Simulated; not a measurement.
How much do the gradients of AsHPbO4 depend on the method?

Cell: a Materials Project structure (computed, not necessarily an observed phase), taken as it stands.

Space group Pc (No. 7); a = 4.9887, b = 6.8801, c = 5.9550 Å, β = 95.48°.

```
site  Wyckoff  site symmetry       x       y       z
   H       2a              1  0.4809  0.5247  0.9885
  As       2a              1  0.5065  0.7942  0.7425
  Pb       2a              1  0.9968  0.1984  0.7554
  O7       2a              1  0.2477  0.9308  0.6123
  O8       2a              1  0.7500  0.9324  0.8938
 O11       2a              1  0.3609  0.6486  0.9431
 O12       2a              1  0.6411  0.6453  0.5524
```

One atom of each set is listed.

First run. All values are calculated (DFT, PBE, plane waves and PAW, scalar-relativistic, 420 eV cutoff, Γ-centred 5×4×4 k-points, Fermi–Dirac smearing 0.02 eV), not measured.

```
site  V_zz (10²¹ V/m²)     η
   H              1.49  0.25
  As              5.41  0.34
  Pb            -15.25  0.55
  O7             13.68  0.47
  O8             13.45  0.51
 O11             12.11  0.90
 O12             13.71  0.27
```

Second run. The same atoms and settings, except that the functional is r2SCAN and the cutoff is 500 eV.

(1) What does the second run give?

## Answers

(1) 

| site | V_zz | η | change of V_zz |
| --- | --- | --- | --- |
| H | 1.37 | 0.27 | -0.12 |
| As | 5.75 | 0.35 | +0.34 |
| Pb | -16.74 | 0.47 | -1.49 |
| O7 | 14.00 | 0.44 | +0.32 |
| O8 | 13.78 | 0.48 | +0.33 |
| O11 | 12.38 | 0.90 | +0.27 |
| O12 | 14.05 | 0.25 | +0.34 |

The largest change of V_zz is on Pb, from -15.25 to -16.74. In per cent, |V_zz| changes by -8 on H, +6 on As, +10 on Pb, +2 on O (all sites that start above 0.5).

Spin–orbit coupling is left out, which by the program's warning shifts gradients at and beside heavy atoms such as Pb by some per cent, and by up to a factor of two.
For the first run: The largest force is 0.4 eV/Å, so the atoms aren't at the calculated equilibrium and relaxing them would move these values.
For the second run: At this cell the r2SCAN pressure is -6 GPa, so with r2SCAN the cell would shrink if it were relaxed. The entry's cell may itself be off. The largest force is 1.1 eV/Å, so the atoms aren't at the calculated equilibrium and relaxing them would move these values.

Run times: of two timed runs behind this (inputs of 14 atoms), the shorter took 24 s of wall time and the longer 53 s, on one thread of AMD EPYC 9R45 (Zen 5). Launch command: `dft run input.yaml --threads 1 --pin off --max-ram 2560MiB --backend cpu --events-out ev --progress --plain --runs-dir out`. The hosts were shared, and the program was a development build.
